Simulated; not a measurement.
**TaRu: the effect of functional**

TaRu:

```
Ta Ru
1.0
     3.24951    0.00000    0.00000
     0.00000    3.24951    0.00000
     0.00000    0.00000    3.24951
Ta Ru
1 1
Direct
  0.50000 0.50000 0.50000
  0.00000 0.00000 0.00000
```

The cell isn't the ideal one: volume scaled by 1.06.

Alike in all runs:

```yaml
Program: an electronic-structure code
Task: single point
Potentials_or_basis: all-electron LAPW, scalar-relativistic
Cutoff: 258 eV (chosen from the basis error)
Basis_error_allowed: 0.001 eV/atom
k_mesh: 8 × 8 × 8
Occupations: fermi-dirac, width 0.05 eV
Spin: no spin polarisation
```

| functional | pressure (GPa) |
| --- | --- |
| LDA | -26.6 |
| PBEsol | -22.0 |
| r2SCAN | ? |

Q: What does the run with functional r2SCAN give?

A: Pressure -19.3 GPa.

Time and hardware: 3 timed runs behind this (inputs of 2 atoms) took 15 to 20 s of wall time each, on one thread of Intel Xeon at 2.7 GHz. The hosts were shared with other jobs. The program was a development build.
